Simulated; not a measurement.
Set up this calculation, as the native input.

```
Task                : relaxation of cell and atoms
Functional          : PBE
Potentials or basis : all-electron LAPW, relativistic spinors
Basis error allowed : 0.001 eV/atom
k mesh              : 7 × 7 × 7
Occupations         : fermi-dirac, width 0.05 eV
Spin                : spin-orbit coupling, no magnetisation
```

CuPd (Skaergaardite):

```xyz
2
Lattice="2.9880 0.0000 0.0000 0.0000 2.9880 0.0000 0.0000 0.0000 2.9880" Properties=species:S:1:pos:R:3 pbc="T T T"
Pd    1.4940    1.4940    1.4940
Cu    0.0000    0.0000    0.0000
```

One way to write it, as run:

input.yaml

```yaml
crystal:
  lattice:
    - [2.988, 0.0, 0.0]
    - [0.0, 2.988, 0.0]
    - [0.0, 0.0, 2.988]
  atoms:
    - { symbol: Pd, position: [0.5, 0.5, 0.5] }
    - { symbol: Cu, position: [0.0, 0.0, 0.0] }
kpoints:
  mp_grid: { grid: [7, 7, 7] }
scf:
  occupations: { method: fermi_dirac, width: 0.05 }
hamiltonian:
  xc: pbe
  pseudopotentials: { kind: all_electron, lapw: { basis_error: 0.001 } }
magnetization:
  noncollinear: true
  spin_orbit: true
output:
  forces: true
  stress: true
relax:
  f_tol: 0.005
  max_steps: 60
  cell: {}
```

Potentials or basis: all-electron LAPW, relativistic spinors.

The run is started by

```bash
$ dft run input.yaml --threads 1 --pin off --max-ram 3072MiB --backend cpu --events-out ev --progress --plain --runs-dir out
```

It gave:

The relaxed volume is 13.70 Å³/atom and the relaxed cell is a = 3.015 Å, b = 3.015 Å, c = 3.015 Å, α = 90.00°, β = 90.00°, γ = 90.00°. The space group after relaxing (to 0.05 Å) is Pm-3m (No. 221). The energy gained by relaxing is 4.9 meV/atom and the ionic steps are 4. The pressure after relaxing is 0.0 GPa.

Caveat: the k mesh is thin for a metal, which can move the energy by tens of meV per atom.

It took 3.8 min on 1 thread of Arm Neoverse V1 (shared host), peak memory 0.5 GiB.
